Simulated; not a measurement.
# Ba2PdO3: the cost of one run

Program: an electronic-structure code. Level of theory: DFT PBE without U, plane waves, PAW. These are calculated values, not measurements.

### 1 The structure to begin with

Symmetry: Immm, No. 71, orthorhombic system. The conventional cell has a = 3.836 Å, b = 4.080 Å, c = 13.335 Å, α = 90.00°, β = 90.00°, γ = 90.00°. Ba (site symmetry mm2) is surrounded by 7 O at 2.69 to 2.80 Å. Pd (site symmetry mmm) is surrounded by 4 O at 2.03 to 2.04 Å. Around O (site symmetry mmm) lie 2 Pd at 2.04 Å and 4 Ba at 2.73 Å. O (site symmetry mm2) is surrounded by 1 Pd at 2.03 Å and 5 Ba at 2.69 to 2.80 Å.

Coordinates:

```cif
data_structure
_symmetry_space_group_name_H-M 'P 1'
_symmetry_Int_Tables_number 1
_cell_length_a 7.2316
_cell_length_b 7.2316
_cell_length_c 7.2316
_cell_angle_alpha 149.238
_cell_angle_beta 147.229
_cell_angle_gamma 45.562
_cell_volume 104.36
loop_
_atom_site_label
_atom_site_type_symbol
_atom_site_fract_x
_atom_site_fract_y
_atom_site_fract_z
_atom_site_occupancy
Ba1 Ba 0.64610 0.64610 0.00000 1
Ba2 Ba 0.35390 0.35390 0.00000 1
Pd1 Pd 0.00000 0.00000 0.00000 1
O1 O 0.50000 0.00000 0.50000 1
O2 O 0.84810 0.84810 0.00000 1
O3 O 0.15190 0.15190 0.00000 1
```

An earlier series on this cell reached its lowest free state from «ferromagnetic start, free, symmetry kept, no search», perhaps among other starts (it ended without moments).

### 2 Site moments held (series factor 0.95; the input gives the size)

The input, input.yaml:

```yaml
crystal:
  lattice:
    - [-1.9181001, 2.04000011, 6.66750036]
    - [1.9181001, -2.04000011, 6.66750036]
    - [1.9181001, 2.04000011, -6.66750036]
  atoms:
    - { symbol: Ba, position: [0.6461, 0.6461, 0.0] }
    - { symbol: Ba, position: [0.3539, 0.3539, 0.0] }
    - { symbol: Pd, position: [0.0, 0.0, 0.0], spin: 1.9 }
    - { symbol: O, position: [0.5, 0.0, 0.5] }
    - { symbol: O, position: [0.8481, 0.8481, 0.0] }
    - { symbol: O, position: [0.1519, 0.1519, 0.0] }
basis:
  ecutwfc: 420
  ecutrho_ratio: 4
kpoints:
  mp_grid: { grid: [7, 7, 7] }
hamiltonian:
  xc: pbe
scf:
  occupations: { method: gaussian, width: 0.05 }
  lower_state_search: "off"
  max_iter: 150
output:
  forces: true
  stress: true
  eigenvalues: true
  populations: true
  hubbard: { sites: [{ site: 2, l: d }] }
magnetization:
  spin_polarized: true
  spin_locking: { lock_spins: true }
```

The lock stays on to the end, so the result is a constrained state.

Launch:

```console
dft run input.yaml --threads 4 --pin off --max-ram 6144MiB --backend cpu --events-out ev --progress --plain --runs-dir out
```

What time and memory should one allow on 4 threads of Intel Xeon at 2.50GHz (Skylake/Cascade Lake), shared host?

About 59 s, with a peak of 0.69 GiB.
